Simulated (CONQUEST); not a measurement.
BiAu2 (Maldonite):

```
Bi Au
1.0
     5.61584    0.00000    0.00000
     0.00000    5.61584    0.00000
     0.00000    0.00000    7.94200
Bi Au
4 8
Direct
  0.00000 0.50000 0.25000
  0.50000 0.00000 0.75000
  0.00000 0.00000 0.50000
  0.50000 0.50000 0.00000
  0.00000 0.25000 0.87500
  0.50000 0.75000 0.37500
  0.25000 0.50000 0.62500
  0.75000 0.00000 0.12500
  0.00000 0.75000 0.87500
  0.50000 0.25000 0.37500
  0.25000 0.00000 0.12500
  0.75000 0.50000 0.62500
```

* Program: CONQUEST 1.3
* Task: single point
* Functional: PBE
* Potentials or basis: PseudoDojo NC PBE, DZP, grid cutoff 120 Ha
* k mesh: 5 × 5 × 4
* Occupations: fermi-dirac, width 0.05 eV
* Spin: no spin polarisation

On this cell: pressure 7.9 GPa; largest force zero by symmetry; band gap on the k mesh none (metal or under the smearing width).

The same run follows on a disturbed copy (atoms moved at random, drawn with an rms of 0.05 Å):

```xyz
12
Lattice="5.6158 0.0000 0.0000 0.0000 5.6158 0.0000 0.0000 0.0000 7.9420" Properties=species:S:1:pos:R:3 pbc="T T T"
Bi    0.0031    2.7675    1.9981
Bi    2.8111    5.5755    5.9691
Bi    0.0116    0.0088    3.9609
Bi    2.8195    2.8167    7.9319
Au    0.0022    1.4158    6.9515
Au    2.8101    4.2238    2.9805
Au    1.4101    2.8456    4.9779
Au    4.2180    0.0377    1.0069
Au    0.0022    4.2067    6.9737
Au    2.8101    1.3988    3.0027
Au    1.3924    5.6002    1.0007
Au    4.2004    2.7923    4.9717
```

Q: What changes?

A: The energy (extrapolated to zero smearing) moves by +1.9 meV/atom; pressure 8.0 GPa; largest force 0.219 eV/Å; band gap on the k mesh none (metal or under the smearing width).

Forces on the atoms (eV/Å):
```
Bi   0.012  0.187 -0.004
Bi   0.012  0.187 -0.004
Bi  -0.030 -0.067  0.109
Bi  -0.030 -0.067  0.109
Au   0.084 -0.158 -0.028
Au   0.084 -0.158 -0.028
Au  -0.128 -0.133 -0.044
Au  -0.128 -0.133 -0.044
Au  -0.127  0.083 -0.048
Au  -0.127  0.083 -0.048
Au   0.195  0.091  0.036
Au   0.195  0.091  0.036
```

The forces don't sum to zero, so they hold noise of the program's grid.

Caveats: the box holds several primitive cells, so bands are folded and the points are those of the box's own zone; spin-orbit coupling is left out, which moves the levels of the heavy elements; the basis of atomic orbitals isn't converged, which shifts pressures, moduli and gaps; the run breaks the cell's symmetry a little (some runs).

Time and hardware: of two timed runs behind this (PBE single point), the shorter needed 2.8 min of wall time and the longer 3 min, on one thread of Intel Xeon Platinum 8488C (Sapphire Rapids). Launch command: `OMP_NUM_THREADS=1 Conquest`. The hosts were shared, so the times are rough.
